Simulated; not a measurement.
A relaxation computed with an electronic-structure code, from input to last step.

```yaml
crystal:
  lattice:
    - [-1.7218133622, 1.7218133622, 5.8679415361]
    - [1.7218133622, -1.7218133622, 5.8679415361]
    - [1.7218133622, 1.7218133622, -5.8679415361]
  atoms:
    - { symbol: Ta, position: [0.4999673, 0.9999673, 0.5] }
    - { symbol: Ta, position: [0.7499673, 0.7499673, 0.0] }
    - { symbol: As, position: [0.08263212, 0.58263212, 0.5] }
    - { symbol: As, position: [0.33263212, 0.33263212, 0.0] }
basis:
  ecutwfc: 420
kpoints:
  mp_grid: { grid: [18, 18, 18] }
hamiltonian:
  xc: pbesol
scf:
  occupations: { method: gaussian, width: 0.1 }
output:
  forces: true
  stress: true
  eigenvalues: true
relax:
  adjacent_minimum: "off"
  f_tol: 0.005
  max_steps: 80
  cell: { stress_tol: 0.05 }
```

```bash
dft run input.yaml --threads 1 --pin off --max-ram 2560MiB --backend cpu --events-out ev --progress --plain --runs-dir out
```

Level of theory: DFT PBEsol, scalar-relativistic, plane waves, PAW.

Of 5 frames 4 are shown, positions in Å and forces in eV/Å; the SCF threshold varies from step to step. Steps run on the plane waves of an earlier cell, with a Pulay correction in the pressure. The basis is chosen afresh for the last frame, the zero of the energies, and at times for earlier ones too; energy and pressure step there, also at an unchanged geometry. The mark taken_back stands on steps that the optimiser undid.

```xyz
4
Lattice="-1.7218 1.7218 5.8679 1.7218 -1.7218 5.8679 1.7218 1.7218 -5.8679" Properties=species:S:1:pos:R:3:forces:R:3 pbc="T T T" step=1 free_energy_over_end_meV_per_atom=4.86 pressure_GPa=-3.85
Ta    1.7218    0.0000    5.8676    0.0000    0.0000    0.0201
Ta    0.0000    0.0000    8.8015    0.0000    0.0000    0.0201
As    1.7218    0.0000    0.9698    0.0000    0.0000   -0.0201
As    0.0000    0.0000    3.9037    0.0000    0.0000   -0.0201
4
Lattice="-1.7065 1.7065 5.6834 1.7065 -1.7065 5.6834 1.7065 1.7065 -5.6834" Properties=species:S:1:pos:R:3:forces:R:3 pbc="T T T" step=2 free_energy_over_end_meV_per_atom=8.30 pressure_GPa=5.41 taken_back
Ta    1.7065    0.0000    5.6931    0.0000    0.0000   -0.0262
Ta    0.0000    0.0000    8.5348    0.0000    0.0000   -0.0262
As    1.7065    0.0000    0.9292    0.0000    0.0000    0.0261
As    0.0000    0.0000    3.7708    0.0000    0.0000    0.0261
4
Lattice="-1.7144 1.7144 5.7970 1.7144 -1.7144 5.7970 1.7144 1.7144 -5.7970" Properties=species:S:1:pos:R:3:forces:R:3 pbc="T T T" step=3 free_energy_over_end_meV_per_atom=-0.07 pressure_GPa=-0.17
Ta    1.7144    0.0000    5.8004    0.0000    0.0000   -0.0032
Ta    0.0000    0.0000    8.6989    0.0000    0.0000   -0.0032
As    1.7144    0.0000    0.9543    0.0000    0.0000    0.0032
As    0.0000    0.0000    3.8528    0.0000    0.0000    0.0032
4
Lattice="-1.7144 1.7144 5.7911 1.7144 -1.7144 5.7911 1.7144 1.7144 -5.7911" Properties=species:S:1:pos:R:3:forces:R:3 pbc="T T T" step=5 free_energy_over_end_meV_per_atom=0.00 pressure_GPa=0.00
Ta    1.7144    0.0000    5.7948    0.0000    0.0000   -0.0021
Ta    0.0000    0.0000    8.6903    0.0000    0.0000   -0.0021
As    1.7144    0.0000    0.9531    0.0000    0.0000    0.0021
As    0.0000    0.0000    3.8486    0.0000    0.0000    0.0021
```

Time: 3 min on 1 thread of AMD EPYC 9R45 96-Core Processor (Zen 5), on a shared host, peak memory 1.1 GiB.

Spin–orbit coupling is left out, which can shift energies with elements as heavy as these.